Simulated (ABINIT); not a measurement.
# Bi (Im-3m) in ABINIT: notebook

One crystal, Bi, is run at these levels: revPBE+D3(BJ), PBE+D3, LDA; tasks: equation of state.

All numbers are computed with ABINIT 10.8.3 (patched build); they aren't measurements. Logs are shortened: lines on timing, memory, paths and dates and some standing lists are left out, and cuts for length are marked. The log counts tension as positive stress, the text compression.

## 1. The crystal as given

The structure is cubic, space group Im-3m (No. 229). Conventional cell: a = 3.963 Å, b = 3.963 Å, c = 3.963 Å, α = 90.00°, β = 90.00°, γ = 90.00°. Bi (site symmetry m-3m) is surrounded by 8 Bi at 3.43 Å.

This isn't the form of Bi at room conditions, which is rhombohedral.

## 2. Equation of state, revPBE+D3(BJ)

Contents of run.abi:

```
# Datasets: one volume each
ndtset 7
getwfk -1
scalecart1 3*0.9795861087
scalecart2 3*0.9864848297
scalecart3 3*0.9932883884
scalecart4 3*1.0000000000
scalecart5 3*1.0066227096
scalecart6 3*1.0131594038
scalecart7 3*1.0196128224

# Pseudopotentials
pp_dirpath "./"
pseudos "Bi.GGA_PBE-JTH.xml"

# Structure
acell 3*1.0
rprim
    -3.7443610401     3.7443610401     3.7443610401
     3.7443610401    -3.7443610401     3.7443610401
     3.7443610401     3.7443610401    -3.7443610401
ntypat 1
znucl 83
natom 1
typat 1
xred
     0.0000000000     0.0000000000     0.0000000000

# Plane-wave basis
ecut 22.0
pawecutdg 44.0

# k points
kptopt 1
ngkpt 9 9 9
nshiftk 1
shiftk 0.0 0.0 0.0

# Exchange and correlation
ixc 14
vdw_xc 7

# Bands and occupations
nband 12
occopt 3
tsmear 0.05 eV

# SCF cycle
nstep 100
tolvrs 1.0e-9

# Output
iomode 3
prtwf 1
prtden 0
prteig 0
prtebands 0
enunit 2
```

Potentials or basis: JTH PAW PBE v2.0.

Launch:

```sh
$ abinit run.abi > log 2>&1
```

run.abo:

```text
.Version 10.8.3 of ABINIT
 DATASET    1 : space group Im -3 m (#229); Bravais cI (body-center cubic)
================================================================================
 Values of the parameters that define the memory need for DATASET  1.
     intxc =       0    ionmov =       0      iscf =      17    lmnmax =      18
     lnmax =       6     mgfft =      30  mpssoang =       3    mqgrid =    3001
     natom =       1  nloc_mem =       2    nspden =       1   nspinor =       1
    nsppol =       1      nsym =      48    n1xccc =       1    ntypat =       1
    occopt =       3   xclevel =       2
       mpw =         981          nfft =       27000          nkpt =          35
 PAW method is used; the additional fine FFT grid is defined by:
   mgfftf=        40    nfftf =     64000
================================================================================
================================================================================
[... 71 lines left out ...]
 DATASET    7 : space group Im -3 m (#229); Bravais cI (body-center cubic)
================================================================================
 Values of the parameters that define the memory need for DATASET  7.
     intxc =       0    ionmov =       0      iscf =      17    lmnmax =      18
     lnmax =       6     mgfft =      30  mpssoang =       3    mqgrid =    3001
     natom =       1  nloc_mem =       2    nspden =       1   nspinor =       1
    nsppol =       1      nsym =      48    n1xccc =       1    ntypat =       1
    occopt =       3   xclevel =       2
       mpw =        1118          nfft =       27000          nkpt =          35
 PAW method is used; the additional fine FFT grid is defined by:
   mgfftf=        40    nfftf =     64000
================================================================================
================================================================================

--------------------------------------------------------------------------------
------------- Echo of variables that govern the present computation ------------
--------------------------------------------------------------------------------
 -outvars: echo values of preprocessed input variables --------
            acell      1.0000000000E+00  1.0000000000E+00  1.0000000000E+00 Bohr
              amu      2.08980370E+02
             ecut      2.20000000E+01 Hartree
           enunit           2
           getwfk          -1
              ixc          14
           jdtset        1    2    3    4    5    6    7
         kptrlatt        9    0    0      0    9    0      0    0    9
          kptrlen1     5.71772775E+01
          kptrlen2     5.75799476E+01
          kptrlen3     5.79770633E+01
          kptrlen4     5.83688121E+01
          kptrlen5     5.87553718E+01
          kptrlen6     5.91369108E+01
          kptrlen7     5.95135892E+01
            natom           1
            nband          12
           ndtset           7
            ngfft          30      30      30
          ngfftdg          40      40      40
             nkpt          35
            nstep         100
             nsym          48
           ntypat           1
           occopt           3
        pawecutdg      4.40000000E+01 Hartree
         pawxcdev           0
           prtden           0
        prtebands           0
           prteig           0
            rprim1    -3.6679240608E+00  3.6679240608E+00  3.6679240608E+00
                       3.6679240608E+00 -3.6679240608E+00  3.6679240608E+00
                       3.6679240608E+00  3.6679240608E+00 -3.6679240608E+00
            rprim2    -3.6937553630E+00  3.6937553630E+00  3.6937553630E+00
                       3.6937553630E+00 -3.6937553630E+00  3.6937553630E+00
                       3.6937553630E+00  3.6937553630E+00 -3.6937553630E+00
            rprim3    -3.7192303431E+00  3.7192303431E+00  3.7192303431E+00
                       3.7192303431E+00 -3.7192303431E+00  3.7192303431E+00
                       3.7192303431E+00  3.7192303431E+00 -3.7192303431E+00
            rprim4    -3.7443610401E+00  3.7443610401E+00  3.7443610401E+00
                       3.7443610401E+00 -3.7443610401E+00  3.7443610401E+00
                       3.7443610401E+00  3.7443610401E+00 -3.7443610401E+00
            rprim5    -3.7691588559E+00  3.7691588559E+00  3.7691588559E+00
                       3.7691588559E+00 -3.7691588559E+00  3.7691588559E+00
                       3.7691588559E+00  3.7691588559E+00 -3.7691588559E+00
            rprim6    -3.7936345990E+00  3.7936345990E+00  3.7936345990E+00
                       3.7936345990E+00 -3.7936345990E+00  3.7936345990E+00
                       3.7936345990E+00  3.7936345990E+00 -3.7936345990E+00
            rprim7    -3.8177985282E+00  3.8177985282E+00  3.8177985282E+00
                       3.8177985282E+00 -3.8177985282E+00  3.8177985282E+00
                       3.8177985282E+00  3.8177985282E+00 -3.8177985282E+00
          spgroup         229
           tolvrs      1.00000000E-09
           tsmear      1.83746611E-03 Hartree
            typat      1
           useylm           1
           vdw_xc           7
            znucl       83.00000

================================================================================

 chkinp: Checking input parameters for consistency, jdtset=   1.

 chkinp: Checking input parameters for consistency, jdtset=   2.

 chkinp: Checking input parameters for consistency, jdtset=   3.

 chkinp: Checking input parameters for consistency, jdtset=   4.
[... 22 lines left out ...]
 Real(R)+Recip(G) space primitive vectors, cartesian coordinates (Bohr,Bohr^-1):
 R(1)= -3.6679241  3.6679241  3.6679241  G(1)=  0.0000000  0.1363169  0.1363169
 R(2)=  3.6679241 -3.6679241  3.6679241  G(2)=  0.1363169  0.0000000  0.1363169
 R(3)=  3.6679241  3.6679241 -3.6679241  G(3)=  0.1363169  0.1363169  0.0000000
 Unit cell volume ucvol=  1.9738811E+02 bohr^3
 Angles (23,13,12)=  1.09471221E+02  1.09471221E+02  1.09471221E+02 degrees

 Coarse grid specifications (used for wave-functions):

 getcut: wavevector=  0.0000  0.0000  0.0000  ngfft=  30  30  30
         ecut(hartree)=     22.000   => boxcut(ratio)=   2.23647

 getcut : COMMENT -
  Note that boxcut > 2.2 ; recall that boxcut=Gcut(box)/Gcut(sphere) = 2
  is sufficient for exact treatment of convolution.
  Such a large boxcut is a waste : you could raise ecut
  e.g. ecut=   27.509984 Hartrees makes boxcut=2

 Fine grid specifications (used for densities):

 getcut: wavevector=  0.0000  0.0000  0.0000  ngfft=  40  40  40
         ecut(hartree)=     44.000   => boxcut(ratio)=   2.10989

--- Pseudopotential description ------------------------------------------------
- pspini: atom type   1  psp file is ./Bi.GGA_PBE-JTH.xml
 Pseudopotential format is: paw10
 basis_size (lnmax)=  6 (lmn_size= 18), orbitals=   0   0   1   1   2   2
 Spheres core radius: rc_sph= 2.41230754
 Shapefunction is BESSEL type: shapef(r,l)=aa(1,l)*jl(q(1,l)*r)+aa(2,l)*jl(q(2,l)*r)
 Radius for shape functions =  2.20555141
 Compensation charge density is not taken into account in XC energy/potential

   4.19464370E+02                                ecore*ucvol(ha*bohr**3)
--------------------------------------------------------------------------------

[... 7 lines left out ...]

     iter   Etot(hartree)      deltaE(h)  residm     nres2
 ETOT  1  -70.391708035863    -7.039E+01 4.534E+01 4.790E+00
 ETOT  2  -72.131593550922    -1.740E+00 2.401E-01 2.289E+00
 ETOT  3  -72.132442368901    -8.488E-04 7.223E-02 6.128E-01
 ETOT  4  -72.132477405738    -3.504E-05 2.245E-02 2.095E-01
 ETOT  5  -72.132242847079     2.346E-04 1.297E-02 7.897E-03
 ETOT  6  -72.132257739577    -1.489E-05 9.485E-03 6.604E-04
 ETOT  7  -72.132257152713     5.869E-07 1.090E-03 7.478E-06
 ETOT  8  -72.132257244846    -9.213E-08 6.887E-04 3.625E-06
 ETOT  9  -72.132257246787    -1.941E-09 7.162E-04 4.068E-07
 ETOT 10  -72.132257248015    -1.228E-09 5.781E-04 2.265E-08
 ETOT 11  -72.132257248387    -3.724E-10 4.148E-04 1.099E-09
[... 147 lines left out ...]
 Real(R)+Recip(G) space primitive vectors, cartesian coordinates (Bohr,Bohr^-1):
 R(1)= -3.6937554  3.6937554  3.6937554  G(1)=  0.0000000  0.1353636  0.1353636
 R(2)=  3.6937554 -3.6937554  3.6937554  G(2)=  0.1353636  0.0000000  0.1353636
 R(3)=  3.6937554  3.6937554 -3.6937554  G(3)=  0.1353636  0.1353636  0.0000000
 Unit cell volume ucvol=  2.0158786E+02 bohr^3
 Angles (23,13,12)=  1.09471221E+02  1.09471221E+02  1.09471221E+02 degrees

 Coarse grid specifications (used for wave-functions):

 getcut: wavevector=  0.0000  0.0000  0.0000  ngfft=  30  30  30
         ecut(hartree)=     22.000   => boxcut(ratio)=   2.22083

 getcut : COMMENT -
  Note that boxcut > 2.2 ; recall that boxcut=Gcut(box)/Gcut(sphere) = 2
  is sufficient for exact treatment of convolution.
  Such a large boxcut is a waste : you could raise ecut
  e.g. ecut=   27.126562 Hartrees makes boxcut=2

 Fine grid specifications (used for densities):

 getcut: wavevector=  0.0000  0.0000  0.0000  ngfft=  40  40  40
         ecut(hartree)=     44.000   => boxcut(ratio)=   2.09513
--------------------------------------------------------------------------------

-inwffil : will read wavefunctions from disk file runo_DS1_WFK.nc

================================================================================
[... 162 lines left out ...]
 Real(R)+Recip(G) space primitive vectors, cartesian coordinates (Bohr,Bohr^-1):
 R(1)= -3.7192303  3.7192303  3.7192303  G(1)=  0.0000000  0.1344364  0.1344364
 R(2)=  3.7192303 -3.7192303  3.7192303  G(2)=  0.1344364  0.0000000  0.1344364
 R(3)=  3.7192303  3.7192303 -3.7192303  G(3)=  0.1344364  0.1344364  0.0000000
 Unit cell volume ucvol=  2.0578761E+02 bohr^3
 Angles (23,13,12)=  1.09471221E+02  1.09471221E+02  1.09471221E+02 degrees

 Coarse grid specifications (used for wave-functions):

 getcut: wavevector=  0.0000  0.0000  0.0000  ngfft=  30  30  30
         ecut(hartree)=     22.000   => boxcut(ratio)=   2.20562

 getcut : COMMENT -
  Note that boxcut > 2.2 ; recall that boxcut=Gcut(box)/Gcut(sphere) = 2
  is sufficient for exact treatment of convolution.
  Such a large boxcut is a waste : you could raise ecut
  e.g. ecut=   26.756226 Hartrees makes boxcut=2

 Fine grid specifications (used for densities):

 getcut: wavevector=  0.0000  0.0000  0.0000  ngfft=  40  40  40
         ecut(hartree)=     44.000   => boxcut(ratio)=   2.08078
--------------------------------------------------------------------------------

-inwffil : will read wavefunctions from disk file runo_DS2_WFK.nc

================================================================================
[... 867 lines left out ...]
 Cartesian components of stress tensor (hartree/bohr^3)
  sigma(1 1)=  1.76935809E-04  sigma(3 2)=  0.00000000E+00
  sigma(2 2)=  1.76935809E-04  sigma(3 1)=  0.00000000E+00
  sigma(3 3)=  1.76935809E-04  sigma(2 1)=  0.00000000E+00

-Cartesian components of stress tensor (GPa)         [Pressure= -5.2056E+00 GPa]
- sigma(1 1)=  5.20563122E+00  sigma(3 2)=  0.00000000E+00
- sigma(2 2)=  5.20563122E+00  sigma(3 1)=  0.00000000E+00
- sigma(3 3)=  5.20563122E+00  sigma(2 1)=  0.00000000E+00

== END DATASET(S) ==============================================================
================================================================================

 -outvars: echo values of variables after computation  --------
            acell      1.0000000000E+00  1.0000000000E+00  1.0000000000E+00 Bohr
           etotal1    -7.2132257248E+01
           etotal2    -7.2132251116E+01
           etotal3    -7.2132075502E+01
           etotal4    -7.2131745997E+01
           etotal5    -7.2131279524E+01
           etotal6    -7.2130692199E+01
           etotal7    -7.2129999264E+01
            fcart1    -0.0000000000E+00 -0.0000000000E+00 -0.0000000000E+00
            fcart2    -0.0000000000E+00 -0.0000000000E+00 -0.0000000000E+00
            fcart3    -0.0000000000E+00 -0.0000000000E+00 -0.0000000000E+00
            fcart4    -0.0000000000E+00 -0.0000000000E+00 -0.0000000000E+00
            fcart5    -0.0000000000E+00 -0.0000000000E+00 -0.0000000000E+00
            fcart6    -0.0000000000E+00 -0.0000000000E+00 -0.0000000000E+00
            fcart7    -0.0000000000E+00 -0.0000000000E+00 -0.0000000000E+00
            rprim1    -3.6679240608E+00  3.6679240608E+00  3.6679240608E+00
                       3.6679240608E+00 -3.6679240608E+00  3.6679240608E+00
                       3.6679240608E+00  3.6679240608E+00 -3.6679240608E+00
            rprim2    -3.6937553630E+00  3.6937553630E+00  3.6937553630E+00
                       3.6937553630E+00 -3.6937553630E+00  3.6937553630E+00
                       3.6937553630E+00  3.6937553630E+00 -3.6937553630E+00
            rprim3    -3.7192303431E+00  3.7192303431E+00  3.7192303431E+00
                       3.7192303431E+00 -3.7192303431E+00  3.7192303431E+00
[... 9 lines left out ...]
                       3.7936345990E+00  3.7936345990E+00 -3.7936345990E+00
            rprim7    -3.8177985282E+00  3.8177985282E+00  3.8177985282E+00
                       3.8177985282E+00 -3.8177985282E+00  3.8177985282E+00
                       3.8177985282E+00  3.8177985282E+00 -3.8177985282E+00
           strten1    -1.9425801705E-05 -1.9425801705E-05 -1.9425801705E-05
                       0.0000000000E+00  0.0000000000E+00  0.0000000000E+00
           strten2     2.2730605459E-05  2.2730605459E-05  2.2730605459E-05
                       0.0000000000E+00  0.0000000000E+00  0.0000000000E+00
           strten3     6.1247963662E-05  6.1247963662E-05  6.1247963662E-05
                       0.0000000000E+00  0.0000000000E+00  0.0000000000E+00
           strten4     9.5830193178E-05  9.5830193178E-05  9.5830193178E-05
                       0.0000000000E+00  0.0000000000E+00  0.0000000000E+00
           strten5     1.2654535267E-04  1.2654535267E-04  1.2654535267E-04
                       0.0000000000E+00  0.0000000000E+00  0.0000000000E+00
           strten6     1.5344913778E-04  1.5344913778E-04  1.5344913778E-04
                       0.0000000000E+00  0.0000000000E+00  0.0000000000E+00
           strten7     1.7693580872E-04  1.7693580872E-04  1.7693580872E-04
                       0.0000000000E+00  0.0000000000E+00  0.0000000000E+00
 Calculation completed.
```

Wall time 99 s (1 thread of Intel Xeon at 2.70GHz, shared host); peak memory 0.15 GiB.

Results:

| Quantity | Value |
| --- | --- |
| Equilibrium volume | 29.54 Å³/atom |
| Bulk modulus | 61 GPa |
| Pressure derivative of the bulk modulus | 4.6 (rough: it moves with the points fitted) |

Energy against volume, from the lowest point:
```tsv
volume (Å³/atom)	energy (meV/atom)
29.250	0.00
29.872	0.17
30.495	4.95
31.117	13.91
31.739	26.61
32.362	42.59
32.984	61.44
```

Caveat: pressures at fixed basis lie under the slope of the energies; the PAW data sets were made with another functional, which shifts forces and pressure a little; spin-orbit coupling is left out, which moves the levels of the heavy elements.

## 3. Equation of state, PBE+D3

run.abi: that of step 2 with these lines changed.

```diff
@@ -39,4 +39,4 @@
 # Exchange and correlation
-ixc 14
-vdw_xc 7
+ixc 11
+vdw_xc 6
```

Potentials or basis: JTH PAW PBE v2.0.

Launch:

```sh
$ abinit run.abi > log 2>&1
```

It took 1.8 min on 1 thread of Intel Xeon at 2.70GHz, shared host; peak memory 0.15 GiB.

The run converged. Its results:

```yaml
Equilibrium_volume: 30.75 Å³/atom
Bulk_modulus: 54 GPa
Pressure_derivative_of_the_bulk_modulus: "4.7 (rough: it moves with the points fitted)"
```

Energy against volume, from the lowest point:
```
volume (Å³/atom)  energy (meV/atom)
          29.250              13.10
          29.872               4.10
          30.495               0.00
          31.117               0.35
          31.739               4.66
          32.362              12.48
          32.984              23.37
```

Caveat: pressures at fixed basis lie under the slope of the energies; spin-orbit coupling is left out, which moves the levels of the heavy elements.

## 4. Equation of state, LDA

Contents of run.abi:

```
# Datasets: one volume each
ndtset 7
getwfk -1
scalecart1 3*0.9795861087
scalecart2 3*0.9864848297
scalecart3 3*0.9932883884
scalecart4 3*1.0000000000
scalecart5 3*1.0066227096
scalecart6 3*1.0131594038
scalecart7 3*1.0196128224

# Pseudopotentials
pp_dirpath "./"
pseudos "Bi.hgh"

# Structure
acell 6.4854235633 6.4854235633 6.4854235633
rprim
    -0.5773502692     0.5773502692     0.5773502692
     0.5773502692    -0.5773502692     0.5773502692
     0.5773502692     0.5773502692    -0.5773502692
ntypat 1
znucl 83
natom 1
typat 1
xred
     0.0000000000     0.0000000000     0.0000000000

# Plane-wave basis
ecut 16.0

# k points
kptopt 1
ngkpt 9 9 9
nshiftk 1
shiftk 0.0 0.0 0.0

# Exchange and correlation
ixc 7

# Bands and occupations
nband 7
occopt 3
tsmear 0.00183747

# SCF cycle
nstep 100
tolvrs 1.0e-10

# Output
iomode 3
prtwf 1
prtden 0
prteig 0
prtebands 0
enunit 1
```

Potentials or basis: HGH LDA.

Launch:

```sh
$ abinit run.abi > log 2>&1
```

Run time: 20 s. Hardware: 1 thread of Intel Xeon at 2.70GHz, shared host; peak memory 0.13 GiB.

It converged, with:

| Property | Result |
| --- | --- |
| Equilibrium volume | 29.35 Å³/atom (rough: see the caveat) |
| Bulk modulus | 64 GPa (rough) |

Energy against volume, from the lowest point:
| volume (Å³/atom) | energy (meV/atom) |
| --- | --- |
| 29.250 | 0.00 |
| 29.872 | 1.74 |
| 30.495 | 8.21 |
| 31.117 | 18.91 |
| 31.739 | 33.43 |
| 32.362 | 51.26 |
| 32.984 | 71.99 |

Caveat: pressures at fixed basis lie under the slope of the energies; the minimum lies near or beyond the end of the volumes run; spin-orbit coupling is left out, which moves the levels of the heavy elements; HGH potentials are hard and often keep d shells in the core, so these values are rough.
